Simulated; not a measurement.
# Ti3AlC: strain energy, fitted

Ti3AlC, Pm-3m, a = 4.179 Å. The structure is a Materials Project entry; whether it is the stable form wasn't checked. The program: PBE, PAW, 420 eV, Γ-centred 8×8×8 mesh on 5 atoms, Gaussian smearing 0.10 eV; no spin polarisation. Series: biaxial strain in the a-b plane, c and atoms relaxed; x is the strain in per cent. y is the free energy over the unstrained cell, V0 = 14.595 Å³/atom.

| x (%) | y (meV/atom) |
| --- | --- |
| -3.0 | ? |
| -2.0 | 13.94 |
| -1.0 | 3.39 |
| 0.0 | 0.00 |
| 1.0 | 3.18 |
| 2.0 | 12.39 |
| 3.0 | 27.00 |

**Question.** Fit y = c2 x² + c3 x³ to the other rows, turn c2 into a modulus, and predict the missing energy.

**Answer.** Least squares on the rows shown. y = 3.2909 x² − 0.096976 x³. In eV per unit strain² c2 is 32.91; M is the biaxial modulus (E = M V0 ε²): 32.91 × 160.2 / (14.595) = 361 GPa. At x = -3.0 the fit asked for gives 32.24 meV/atom. The run gave 32.20 meV/atom, so the fit is 0.04 meV/atom too high, a small miss on the scale of the series.

Wall-clock times with 5 atoms in the input, where recorded: PBE single point, 4.1 s on one thread of Intel Xeon at 2.7 GHz; PBE cell relaxation (6 runs), 35 to 37 s each on one thread of Arm Neoverse V2. This isn't a like-for-like benchmark. The hosts were shared, and the program was a development build.
